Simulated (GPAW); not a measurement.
Runs of GPAW 26.7.0 on Te. Symmetry: R-3m, No. 166, trigonal system. The conventional cell has a = 4.612 Å, b = 4.612 Å, c = 5.073 Å, α = 90.00°, β = 90.00°, γ = 120.00°. Te (site symmetry -3m) has 6 Te at 3.15 Å as nearest neighbours. This isn't the form of Te at room conditions, which is trigonal, of chains.

```csv
task,level,potentials or basis,spin,cell,k mesh,optimizer,fmax,max steps,target pressure,convergence,gap on the mesh (eV),pressure (GPa),relaxed volume (Å³/atom)
relaxation of cell and atoms,PBEsol,"PAW data sets generated in the run's folder for this functional, pw",off,relaxed to 30 GPa,9 × 9 × 9,BFGS,0.02 eV/Å,60,30 GPa,density=1e-05 forces=0.0001,none,30.0,-
relaxation of cell and atoms,PBE,"GPAW PAW data sets (gpaw-data 1.2.1), pw",off,relaxed,9 × 9 × 9,BFGS,0.02 eV/Å,60,-,density=1e-05 forces=0.0001,none,0.0,(a)
band structure,PBEsol,"PAW data sets generated in the run's folder for this functional, pw",off,as given,7 × 7 × 7,-,-,-,-,-,-,-0.9,-
relaxation of cell and atoms,PBEsol,"PAW data sets generated in the run's folder for this functional, pw",off,relaxed,7 × 7 × 7,BFGS,0.02 eV/Å,60,-,density=1e-05 forces=0.0001,none,0.0,30.71
relaxation of cell and atoms,PBE+D4,"GPAW PAW data sets (gpaw-data 1.2.1), pw",off,relaxed,9 × 9 × 9,BFGS,0.02 eV/Å,60,-,density=1e-05 forces=0.0001,none,0.0,30.91
band structure,PBEsol,"PAW data sets generated in the run's folder for this functional, pw","SOC, no magnetisation",as given,7 × 7 × 7,-,-,-,-,-,-,-0.9,-
relaxation of cell and atoms,PBE+D3(BJ),"GPAW PAW data sets (gpaw-data 1.2.1), pw",off,relaxed,9 × 9 × 9,BFGS,0.02 eV/Å,60,-,density=1e-05 forces=0.0001,none,0.0,30.95
```

Alike in all rows: cutoff (eV) 600; smearing fermi-dirac 0.05 eV.

Problem. Estimate the missing entries.

Solution. (a) 32.63.

Caveats: the real-space grid changes only in steps as the cell moves (some runs); pairwise dispersion overbinds metals, which lowers pressure and volume (some runs); the volume moved by over 15 % at a fixed basis, so the end points are rough (some runs); spin-orbit coupling is left out, which moves the levels of the heavy elements (some runs); spin-orbit coupling was added after a scalar SCF, so levels and gaps hold it while energy, forces, pressure and moments don't (some runs); this program's spin-orbit splittings come out too wide for heavy elements (some runs).

A k mesh can miss the band edges, and rows without SOC leave out spin-orbit coupling on Te.

A gap of «none» marks a metal or a gap under the smearing width.

Wall time of the runs: PBEsol band structure (2 runs), 26 to 27 s each; PBE+D4 cell relaxation, 53 s; PBE+D3(BJ) cell relaxation, 55 s; PBEsol cell relaxation (2 runs), 58 s to 2.2 min each; PBE cell relaxation, 2.3 min. They ran on one thread of Arm Neoverse N1. The times give a sense of scale, and aren't a controlled comparison. The hosts were shared with other jobs.
